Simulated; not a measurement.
The system is TiSe2.

```xyz
3
Lattice="3.5360 0.0000 0.0000 -1.7680 3.0623 0.0000 0.0000 0.0000 6.0040" Properties=species:S:1:pos:R:3 pbc="T T T"
Se    1.7680    1.0208    4.4718
Se    0.0000    2.0415    1.5322
Ti    0.0000    0.0000    0.0000
```

* Program: an electronic-structure code
* Task: relaxation of cell and atoms
* Functional: HSE06
* Potentials or basis: built-in PAW
* Cutoff: 420 eV (not typed: the program's choice for these potentials)
* k mesh: 5 × 5 × 3
* Occupations: fermi-dirac, width 0.05 eV
* Spin: no spin polarisation

At the start: volume 21.67 Å³/atom.

Where does the relaxation end?

It ends after 11 steps and the volume is 24.58 Å³/atom (+13.4 %); space group P-3m1 (No. 164, to 0.05 Å).

The path:
```csv
step,energy change (eV),largest force (eV/Å),volume (Å³)
1,0.0000,0.2861,65.01
2,-0.0053,0.5362,71.00
3,-0.0370,0.0011,69.80
4,-0.0391,0.0101,70.61
5,-0.0407,0.0052,72.05
6,-0.0407,0.0015,72.39
7,-0.0426,0.0011,72.39
8,-0.0429,0.0016,73.05
9,-0.0429,0.0015,73.60
10,-0.0429,0.0010,73.74
11,-0.0431,0.0011,73.74
```

Final structure:
```cif
data_structure
_symmetry_space_group_name_H-M 'P 1'
_symmetry_Int_Tables_number 1
_cell_length_a 3.5649
_cell_length_b 3.5649
_cell_length_c 6.7001
_cell_angle_alpha 90.000
_cell_angle_beta 90.000
_cell_angle_gamma 120.000
_cell_volume 73.74
loop_
_atom_site_label
_atom_site_type_symbol
_atom_site_fract_x
_atom_site_fract_y
_atom_site_fract_z
_atom_site_occupancy
Se1 Se 0.66667 0.33333 0.77539 1
Se2 Se 0.33333 0.66667 0.22461 1
Ti1 Ti 0.00000 0.00000 0.00000 1
```

Caveat: the k mesh is coarse (spacing up to 0.41 Å⁻¹), so the values aren't converged, least of all with exact exchange; the plane-wave basis is chosen anew once the cell has moved, so the energies of steps on either side of that aren't comparable; this functional lacks dispersion, which binds the layers, so the pressure and a relaxed spacing across them are unreliable; the volume moved by +13 % from the deposited cell, more than functionals usually miss; the PAW data sets come from PBE, with cores solved anew for the run's functional, which leaves a small shift of forces and pressure.

Run time: the HSE06 cell relaxation behind this (3 atoms in its input) took 5 min on 2 threads of Arm Neoverse V1, with a peak memory of 1.3 GiB. Launch command: `dft run input.yaml --threads 2 --pin off --max-ram 5632MiB --backend cpu --events-out ev --progress --plain --runs-dir out`. The host was shared, so the time is rough. The program was a development build.
